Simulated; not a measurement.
# Pt (P6_3/mmc): further runs

One crystal, Pt, is run at these levels: LDA; tasks: single point, equation of state.

Everything below comes from runs of the program. Logs are shortened: lines on timing, memory, paths and dates and some standing lists are left out, and cuts for length are marked.

## (1) The crystal as given

Symmetry: P6_3/mmc, No. 194, hexagonal system. Conventional cell: a = 2.761 Å, b = 2.761 Å, c = 4.792 Å, α = 90.00°, β = 90.00°, γ = 120.00°. Pt (site symmetry -6m2) is surrounded by 12 Pt at 2.76 to 2.88 Å.

This isn't the form of Pt at room conditions, which is fcc.

## (2) Single point, LDA, 14.87 Å³/atom (volume scaled by 0.94)

Input file input.yaml:

```yaml
crystal:
  lattice:
    - [2.704309688, 0.0, 0.0]
    - [-1.352154844, 2.3420008895, 0.0]
    - [0.0, 0.0, 4.6943078975]
  atoms:
    - { symbol: Pt, position: [0.3333333333, 0.6666666667, 0.25] }
    - { symbol: Pt, position: [0.6666666667, 0.3333333333, 0.75] }
hamiltonian:
  xc: lda
  pseudopotentials: { kind: paw }
kpoints:
  mp_grid: { grid: [11, 11, 6] }
scf:
  occupations: { method: fermi_dirac, width: 0.05 }
output:
  forces: true
  stress: true
  eigenvalues: true
```

Potentials or basis: built-in PAW.

The run is started by

```
dft run input.yaml --threads 2 --pin off --max-ram 5632MiB --backend cpu --events-out ev --progress --plain --runs-dir out
```

Log:

```text
Warning: RAYON_NUM_THREADS=2 ignored (pool sized by the plan → 2); use --threads N
Engine: dft, aarch64-unknown-linux-gnu
Pseudopotentials: kind: paw
Pseudopotential: Pt, paw, valence charge 18, recommended cutoff 420 eV (normal), Pt.paw
Functional definition: SPW92
  exchange = slater_x
  correlation = pw_c
Crystal: 2 atoms, lattice volume = 29.731 Å³
Basis set: ecut = 420 eV, 597 PW (Γ)
Bands: 22, of which v1, the nominal top of the filled ones, is band 18 counted from 1 (17 counted from 0)
Symmetry: 24 space group operations
Space group: P63/mmc (ITA 194), of the structure as read, at distance tolerance 3.1e-5 Å
k-points: 64 of 726
Non-local potential: Pt, projectors of the file, l = 0: 3, l = 1: 2, l = 2: 2, l = 3: 1
PAW form: soft (Blöchl's): semilocal exchange-correlation on the pseudo side does not see the compensation charge
PAW frozen core: Pt, regenerated for the run's functional, and the local potential with it (the file was generated under x = pbe(κ = 0.804, μ = 0.2195149727645171), c = pbe(β = 0.06672455060314922))
PAW one-centre angular grid: Pt, 590 points (default); XC on 64 Gauss nodes
Initial density: superposition of atomic densities (neutral atoms: chi_scale 0, normalization atom), corrected by the library's trained network
Initial wavefunctions: pseudopotential atomic-orbital guess
Functional: x = slater, c = lda
SCF iter   1: F=—  HF=-24489.848293 eV  |F-HF|=—  |Δ(HF+E_count)|=         —  Δρ=8.98e-3  dr2=9.54e-3  ethr=1.77e-3  ⟨swp⟩=5.5  Hψ=5658  notcnv=0
preconditioner: auto → Kerker (q_TF=auto, 2.817 Å⁻¹)  [metal: Δε(μ)=0.005 eV  Ē_g=9.600 eV  σ=0.050 eV  W_gap=0.03  n_scr=10 (ndim 8)  ℏωp=30.5 eV  f_vac=0.000  D(μ)=4.11/eV (n_scr^D=66)]
SCF iter   2: F=—  HF=-24489.848003 eV  |F-HF|=—  |Δ(HF+E_count)|=   2.90e-4  Δρ=4.62e-3  dr2=2.45e-3  ethr=2.65e-5  ⟨swp⟩=2.1  Hψ=2295  notcnv=0
SCF iter   3: F=—  HF=-24489.847475 eV  |F-HF|=—  |Δ(HF+E_count)|=   5.28e-4  Δρ=4.49e-4  dr2=2.78e-5  ethr=6.80e-6  ⟨swp⟩=2.1  Hψ=1973  notcnv=0
SCF iter   4: F=—  HF=-24489.847481 eV  |F-HF|=—  |Δ(HF+E_count)|=   6.07e-6  Δρ=8.66e-5  dr2=1.69e-6  ethr=7.73e-8  ⟨swp⟩=2.4  Hψ=2360  notcnv=0
iter 5 did not close the SCF: its close was put off for the readings that it lacked (scf_convergence_deferred on its scf_iter line)
SCF iter   5: F=-24489.847481 eV  HF=-24489.847481 eV  |F-HF|=3.31e-8  |Δ(HF+E_count)|=   2.09e-7  Δρ=1.99e-5  dr2=7.38e-8  ethr=4.69e-9  ⟨swp⟩=1.2  Hψ=1571  notcnv=0
SCF iter   6: F=-24489.847481 eV  HF=-24489.847481 eV  |F-HF|=6.51e-10  |Δ(HF+E_count)|=   2.21e-8  Δρ=4.69e-6  dr2=3.45e-9  ethr=2.05e-10  ⟨swp⟩=2.2  Hψ=5012  notcnv=0
SCF 1 converged in 6 iterations: F = -24489.847481 eV  dr2 = 3.45e-9
SCF converged after 6 iterations
Free energy (F): -24489.847481 eV
Harris-Foulkes:  -24489.847481 eV  (|F-HF|=6.51e-10)
Internal energy: -24489.814002 eV  (E = F + TS)
E sigma→0 (E₀):  -24489.830742 eV
Entropy (-TS):   -0.033479 eV (-16.740 meV/atom)
Fermi energy:    23.456588 eV
--- Per-component energies (eV) ---
  E_band       = -256.983371
  E_kinetic    = 1278.588207
  E_local      = -2904.925212  (includes V_loc(G=0)·N_el)
  E_nonlocal   = 413.898531
  E_hartree    = 1075.970310
  E_xc         = -521.649018
  E_vxc        = -606.614045  (∫ρ·V_xc dr)
  E_paw        = -18355.423138  (= ΣΔE_a)
  E_vpaw       = -589.870369  (= ΣTr[D̂ρ^β])
  E_aug_tail   = 0.000360  (compensation charges beyond the density's cutoff)
  E_ewald      = -5477.201781
  E_core_change = 0.927739  (= ΣΔE_core)
  E_smearing   = -0.033479  (= −TS)
  E_closure    = 0.000000  (closes the sum)
  Σ components = -24489.847481   (vs F -24489.847481, Δ=0.00e0)
--- Forces (eV/Å), atoms counted from 1 ---
  atom   1  Pt    -0.00000000     0.00000000     0.00000000
  atom   2  Pt     0.00000000    -0.00000000     0.00000000
  max |Σ_I F_I| component: 9.25e-18 eV/Å
--- Stress (GPa, compression-positive) ---
        1.264701       0.000000       0.000000
       -0.000000       1.264701       0.000000
        0.000000       0.000000      -1.944756
  P = ⅓ Tr σ = 0.1949 GPa (1.949 kbar)
--- Band table (eV; the first three rows and the last of 64) ---
  k-point 0: bands = ["-75.1901", "-75.1642", "-29.4243", "-29.1419", "-29.1419", "-29.0920", "-29.0920", "-29.0075", "13.0226", "15.7365", "19.0747", "19.6718", "19.6718", "20.0792", "20.0792", "21.4655", "21.4655", "22.4258", "23.2256", "23.2256", "28.4723", "38.4697"]
  k-point 1: bands = ["-75.1884", "-75.1659", "-29.3970", "-29.1386", "-29.1386", "-29.0954", "-29.0954", "-29.0360", "13.2730", "15.7038", "19.0120", "19.6380", "19.6380", "20.0051", "20.0051", "21.4276", "21.6534", "21.6534", "23.1714", "23.1714", "29.9175", "37.8231"]
  k-point 2: bands = ["-75.1836", "-75.1707", "-29.3219", "-29.1295", "-29.1295", "-29.1136", "-29.1045", "-29.1045", "13.9612", "15.4853", "18.9110", "19.6125", "19.6125", "19.8367", "19.8367", "19.9045", "22.0974", "22.0974", "22.9709", "22.9709", "32.8186", "37.2230"]
  k-point 63: bands = ["-75.1416", "-75.1416", "-29.5152", "-29.5152", "-29.4142", "-29.4142", "-29.1125", "-29.1125", "17.6535", "17.6535", "18.5403", "18.5403", "19.4488", "19.4488", "20.9229", "20.9229", "23.2962", "23.2962", "29.5120", "29.5120", "30.4978", "30.4978"]
```

Run time: 0.94 s. Hardware: 2 threads of Arm Neoverse V2, shared host; peak memory 0.29 GiB.

Results:

```
Free energy            : -24489.8475 eV
Pressure               : 0.2 GPa
Band gap on the k mesh : none (metal or under the smearing width)
```

Caveat: the PAW data sets come from PBE, with cores solved anew for the run's functional, which leaves a small shift of forces and pressure.

## (3) Single point, LDA, 15.18 Å³/atom (volume scaled by 0.96)

input.yaml: that of step 2 with these lines changed.

```diff
@@ -2,5 +2,5 @@
   lattice:
-    - [2.704309688, 0.0, 0.0]
-    - [-1.352154844, 2.3420008895, 0.0]
-    - [0.0, 0.0, 4.6943078975]
+    - [2.7233547499, 0.0, 0.0]
+    - [-1.361677375, 2.3584943969, 0.0]
+    - [0.0, 0.0, 4.727367493]
   atoms:
```

Potentials or basis: built-in PAW.

The run is started by

```
dft run input.yaml --threads 2 --pin off --max-ram 5632MiB --backend cpu --events-out ev --progress --plain --runs-dir out
```

Wall time 1 s (2 threads of Arm Neoverse V2, shared host); peak memory 0.29 GiB.

Results (log left out):

| Property | Result |
| --- | --- |
| Free energy | -24489.8361 eV |
| Pressure | -5.8 GPa |
| Band gap on the k mesh | none (metal or under the smearing width) |

Caveat: the PAW data sets come from PBE, with cores solved anew for the run's functional, which leaves a small shift of forces and pressure.

## (4) Single point, LDA, 15.50 Å³/atom (volume scaled by 0.98)

input.yaml: that of step 3 with these lines changed.

```diff
@@ -2,5 +2,5 @@
   lattice:
-    - [2.7233547499, 0.0, 0.0]
-    - [-1.361677375, 2.3584943969, 0.0]
-    - [0.0, 0.0, 4.727367493]
+    - [2.7421371004, 0.0, 0.0]
+    - [-1.3710685502, 2.3747603895, 0.0]
+    - [0.0, 0.0, 4.7599710578]
   atoms:
@@ -19 +19,5 @@
   eigenvalues: true
+  write_density: true
+  write_potential: true
+  elf: true
+  volumetric_format: npy
```

The run is started by

```
dft run input.yaml --threads 2 --pin off --max-ram 5632MiB --backend cpu --events-out ev --progress --plain --runs-dir out
```

Run time: 1.3 s. Hardware: 2 threads of Arm Neoverse V2, shared host; peak memory 0.3 GiB.

The run converged. Its results:

```
Free energy            : -24489.8026 eV
Pressure               : -11.1 GPa
Band gap on the k mesh : none (metal or under the smearing width)
```

Caveat: the PAW data sets come from PBE, with cores solved anew for the run's functional, which leaves a small shift of forces and pressure.

## (5) Single point, LDA, 15.81 Å³/atom

input.yaml: that of step 4 with these lines changed.

```diff
@@ -2,5 +2,5 @@
   lattice:
-    - [2.7421371004, 0.0, 0.0]
-    - [-1.3710685502, 2.3747603895, 0.0]
-    - [0.0, 0.0, 4.7599710578]
+    - [2.7606656158, 0.0, 0.0]
+    - [-1.3803328079, 2.3908065546, 0.0]
+    - [0.0, 0.0, 4.792134]
   atoms:
@@ -19,5 +19 @@
   eigenvalues: true
-  write_density: true
-  write_potential: true
-  elf: true
-  volumetric_format: npy
```

The run is started by

```
dft run input.yaml --threads 2 --pin off --max-ram 5632MiB --backend cpu --events-out ev --progress --plain --runs-dir out
```

Run time: 1 s. Hardware: 2 threads of Arm Neoverse V2, shared host; peak memory 0.29 GiB.

The run converged. Its results:

```yaml
Free_energy: -24489.7497 eV
Pressure: -15.6 GPa
Band_gap_on_the_k_mesh: none (metal or under the smearing width)
```

Caveat: the PAW data sets come from PBE, with cores solved anew for the run's functional, which leaves a small shift of forces and pressure.

## (6) Single point, LDA, 16.13 Å³/atom (volume scaled by 1.02)

input.yaml: that of step 5 with these lines changed.

```diff
@@ -2,5 +2,5 @@
   lattice:
-    - [2.7606656158, 0.0, 0.0]
-    - [-1.3803328079, 2.3908065546, 0.0]
-    - [0.0, 0.0, 4.792134]
+    - [2.7789487024, 0.0, 0.0]
+    - [-1.3894743512, 2.406640172, 0.0]
+    - [0.0, 0.0, 4.8238709117]
   atoms:
@@ -19 +19,5 @@
   eigenvalues: true
+  write_density: true
+  write_potential: true
+  elf: true
+  volumetric_format: npy
```

Potentials or basis: built-in PAW.

The run is started by

```
dft run input.yaml --threads 2 --pin off --max-ram 5632MiB --backend cpu --events-out ev --progress --plain --runs-dir out
```

It took 1.4 s on 2 threads of Arm Neoverse V2, shared host; peak memory 0.3 GiB.

The run converged. Its results:

- Free energy: -24489.6800 eV
- Pressure: -19.6 GPa
- Band gap on the k mesh: none (metal or under the smearing width)

Caveat: the PAW data sets come from PBE, with cores solved anew for the run's functional, which leaves a small shift of forces and pressure.

## (7) Single point, LDA, 16.45 Å³/atom (volume scaled by 1.04)

input.yaml: that of step 6 with these lines changed.

```diff
@@ -2,5 +2,5 @@
   lattice:
-    - [2.7789487024, 0.0, 0.0]
-    - [-1.3894743512, 2.406640172, 0.0]
-    - [0.0, 0.0, 4.8238709117]
+    - [2.7969943295, 0.0, 0.0]
+    - [-1.3984971647, 2.4222681435, 0.0]
+    - [0.0, 0.0, 4.8551956265]
   atoms:
@@ -19,5 +19 @@
   eigenvalues: true
-  write_density: true
-  write_potential: true
-  elf: true
-  volumetric_format: npy
```

The run is started by

```
dft run input.yaml --threads 2 --pin off --max-ram 5632MiB --backend cpu --events-out ev --progress --plain --runs-dir out
```

It took 1.1 s on 2 threads of Arm Neoverse V2, shared host; peak memory 0.3 GiB.

It converged, with:

```
Free energy            : -24489.5957 eV
Pressure               : -23.0 GPa
Band gap on the k mesh : none (metal or under the smearing width)
```

Caveat: the PAW data sets come from PBE, with cores solved anew for the run's functional, which leaves a small shift of forces and pressure.

## (8) Single point, LDA, 16.76 Å³/atom (volume scaled by 1.06)

input.yaml: that of step 7 with these lines changed.

```diff
@@ -2,5 +2,5 @@
   lattice:
-    - [2.7969943295, 0.0, 0.0]
-    - [-1.3984971647, 2.4222681435, 0.0]
-    - [0.0, 0.0, 4.8551956265]
+    - [2.8148100603, 0.0, 0.0]
+    - [-1.4074050301, 2.437697019, 0.0]
+    - [0.0, 0.0, 4.8861212732]
   atoms:
```

The run is started by

```
dft run input.yaml --threads 2 --pin off --max-ram 5632MiB --backend cpu --events-out ev --progress --plain --runs-dir out
```

Run time: 1.1 s. Hardware: 2 threads of Arm Neoverse V2, shared host; peak memory 0.3 GiB.

Results (log left out):

```yaml
Free_energy: -24489.4986 eV
Pressure: -26.0 GPa
Band_gap_on_the_k_mesh: none (metal or under the smearing width)
```

Caveat: the PAW data sets come from PBE, with cores solved anew for the run's functional, which leaves a small shift of forces and pressure.

## (9) Equation of state, LDA

Potentials or basis: built-in PAW.

This step only gathers the single runs of the series.

Results:

* Equilibrium volume: 14.88 Å³/atom (rough: see the caveat)
* Bulk modulus at fixed shape and positions: 301 GPa (rough)

Energy against volume, from the lowest point:
| volume (Å³/atom) | energy (meV/atom) |
| --- | --- |
| 14.866 | 0.00 |
| 15.182 | 5.68 |
| 15.498 | 22.44 |
| 15.815 | 48.87 |
| 16.131 | 83.72 |
| 16.447 | 125.89 |
| 16.763 | 174.42 |

Caveat: the minimum lies near or beyond the end of the volumes run; the cell was scaled at fixed shape and fractional positions, which overstates the stiffness of a crystal with free parameters, most of all of layers and chains.
